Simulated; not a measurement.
## Mn$_{3}$Si under strain

Theory: DFT PBE, scalar-relativistic, plane waves, PAW. Run with 420 eV cutoff, 16×16×16 k-mesh, Gaussian smearing of 0.10 eV, collinear spin.

The relaxed crystal:

```yaml
crystal:
  lattice:
    - [0.00000, 2.82113, 2.82113]
    - [2.82113, 0.00000, 2.82113]
    - [2.82113, 2.82113, 0.00000]
  atoms:
    - { symbol: Mn, position: [0.50000, 0.50000, 0.50000] }
    - { symbol: Mn, position: [0.25000, 0.25000, 0.25000] }
    - { symbol: Mn, position: [0.75000, 0.75000, 0.75000] }
    - { symbol: Si, position: [0.00000, 0.00000, 0.00000] }
```

Deformation: all cell vectors scaled alike, the atoms relaxed, all within the symmetry that the strain leaves. Energies are extrapolated to zero smearing.

**Question.** Give the structure at -4.0 %.

**Answer.**
```yaml
crystal:
  lattice:
    - [0.00000, 2.70829, 2.70829]
    - [2.70829, 0.00000, 2.70829]
    - [2.70829, 2.70829, 0.00000]
  atoms:
    - { symbol: Mn, position: [0.50000, 0.50000, 0.50000] }
    - { symbol: Mn, position: [0.25000, 0.25000, 0.25000] }
    - { symbol: Mn, position: [0.75000, 0.75000, 0.75000] }
    - { symbol: Si, position: [0.00000, 0.00000, 0.00000] }
```
Space group Fm-3m (225), 119.7 meV/atom over the relaxed crystal.

Run times: 7 of the runs behind this (PBE single point; inputs of 4 atoms) needed 39 to 84 s of wall time each (median 40 s), on one thread of Arm Neoverse V2. Launch command: `dft run input.yaml --threads 1 --pin off --max-ram 2560MiB --backend cpu --events-out ev --progress --plain --runs-dir out`. The hosts were shared with other jobs. The program was a development build.
